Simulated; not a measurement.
**MoC under pressure**

The calculation used an electronic-structure code, DFT PBE, scalar-relativistic, plane waves, PAW. Run with 420 eV cutoff, 18×18×14 k-mesh, Gaussian smearing of 0.10 eV, no spin polarisation.

Starting point, cell and atoms relaxed:

```xyz
2
Lattice="2.9164 0.0000 0.0000 -1.4582 2.5257 0.0000 0.0000 0.0000 2.8240" Properties=species:S:1:pos:R:3 pbc="T T T"
Mo    0.0000    0.0000    0.0000
C     0.0000    1.6838    1.4120
```

Cell and atoms are relaxed at each pressure within the symmetry of the start, at zero temperature, so transitions that lower the symmetry aren't seen. The k-mesh given is that at zero pressure and may differ at others. a, b and c are the lengths of the cell vectors above.

```
P (GPa) V (Å³/atom) V/V0  a (Å) b (Å) c (Å)
     -2        10.46  1.006  2.923  2.923  2.828
      0        10.40  1.000  2.916  2.916  2.824
      2        10.34  0.994  2.910  2.910  2.820
      5        10.26  0.986  2.902  2.902  2.813
     10        10.12  0.973  2.888  2.888  2.804
     20         9.88  0.950  2.862  2.862  2.785
     40         9.46  0.910  2.817  2.817  2.753
```

(1) What bulk modulus and pressure derivative fit these points?

(2) Which cell vector or vectors give way most up to 40 GPa?

Answers

(1) A third-order Birch–Murnaghan fit gives B0 = 346 GPa and B0' = 4.2.

(2) a and b: the changes are a -3.4 %, b -3.4 %, c -2.5 %.

Timing: 7 of the runs behind this (inputs of 2 atoms) took 42 to 72 s of wall time each (median 51 s), on one thread (processor not recorded). Among them: PBE cell relaxation, 55 s. The program was a development build.
